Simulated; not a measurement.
Point defect: N interstitial in PNO

The calculation used an electronic-structure code, DFT PBE, scalar-relativistic, plane waves, PAW. Run with 420 eV cutoff, 2×2×2 k-mesh, shifted by half a step, Gaussian smearing of 0.01 eV, collinear spin in charge 0 alone.

Host crystal, relaxed:

```
CELL_PARAMETERS angstrom
3.33328 -3.33782 -0.00222
3.33328 3.33782 -0.00222
-3.08199 0.00000 3.52575
ATOMIC_POSITIONS crystal
P 0.73036 0.01036 0.00030
P 0.01036 0.73036 0.50030
N 0.74550 0.38229 0.25071
N 0.38229 0.74550 0.75071
O 0.88166 0.99984 0.74898
O 0.99984 0.88166 0.24898
```

Supercell of 48 atoms, rows in host cell vectors: 0 0 2; 2 0 0; 0 2 0. Atoms relax at the host's cell, keeping the symmetry that the supercell leaves at the site. The cell is small, so energies carry finite-size errors of tenths of an eV. The host's Kohn–Sham gap is 5.07 eV. Atoms are taken from and returned to the elements' standard states. Charged cells are corrected for image charges with the computed static dielectric tensor (mean 6.5) and aligned with the host's potential at far atoms (alignment terms reach 0.31 eV; the program doubts the alignment in some charges, where it is up to 0.31 eV). No band-filling term is added, and the Fermi level counts from the host's valence band top.

Defect: N interstitial at (0.250, 0.500, 0.000) of the host cell.

Problem. What is the formation energy of the neutral defect?

Solution. 6.27 eV.

Problem. Does the neutral defect carry a moment, and how do its surroundings relax?

Solution. It changes the cell's moment by 3.00 μB. The nearest neighbours before are 1 N at 2.24 Å, 1 N at 2.28 Å, 1 O at 2.31 Å, 1 O at 2.34 Å; after relaxation the atoms near the site are 1 N at 2.43 Å, 1 O at 2.46 Å, 1 N at 2.46 Å, 1 O at 2.48 Å, 1 P at 2.80 Å, 1 P at 2.84 Å, 1 N at 2.87 Å, 1 N at 2.96 Å; the largest move is 0.25 Å.

Problem. Charges 0, -1 were computed. Which is stable where in the gap?

Solution. Among the charges computed the stable one is 0 at the valence band top, changing to -1 at 0.19 eV. Other sites of the defect weren't tried. Levels between neighbouring charges: (0/-1) 0.19 eV.

Cost: 6 of the runs behind this (inputs of 2 to 49 atoms) took 4 s to 9.2 min of wall time each (median 24 s), on 1 to 4 threads (processor not recorded). Among them: PBE single point (48 atoms), 9.4 s on 4 threads; PBE relaxation (2 runs, 49 atoms), 4.2 to 9.2 min each on 4 threads. Launch command of the longest: `dft run input.yaml --threads 4 --pin off --max-ram 6144MiB --backend cpu --events-out ev --progress --plain --runs-dir out`. This isn't a like-for-like benchmark. The program was a development build.
